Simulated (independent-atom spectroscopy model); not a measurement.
## LiPH₂O₂: electron-excited X-ray lines

Material: LiPH₂O₂, density 1.548 g/cm³ (from a cell in the Crystallography Open Database). Line intensities are computed for a thin foil, without absorption or detector efficiency. Only a fixed set of main lines is modelled (Kα, Kβ; from Sc Lℓ, Lη, Lα, Lβ1-4,6,15, Lγ1-3; from Gd Mα and Mβ, which are rough), and Siegbahn partners within 80 eV are merged at their weighted mean. Lines under 0.5 % are left out.

Conditions: 200 keV beam, spectrum up to 10 keV.

Peaks as energy (keV) (assignment, relative intensity): 0.525 (O Kα1,2, 100.0), 2.010 (P Kα1,2, 87.4), 2.136 (P Kβ1,3, 3.9).

**Question.** How do the shares of the listed intensity compare with the atomic fractions?

**Answer.** O: 52.3 % of the intensity, 33.3 % of the atoms; P: 47.7 % of the intensity, 16.7 % of the atoms. Ionisation cross sections and fluorescence yields differ from line to line. No peak is listed for Li, H (not excited, outside the range or under the cut).
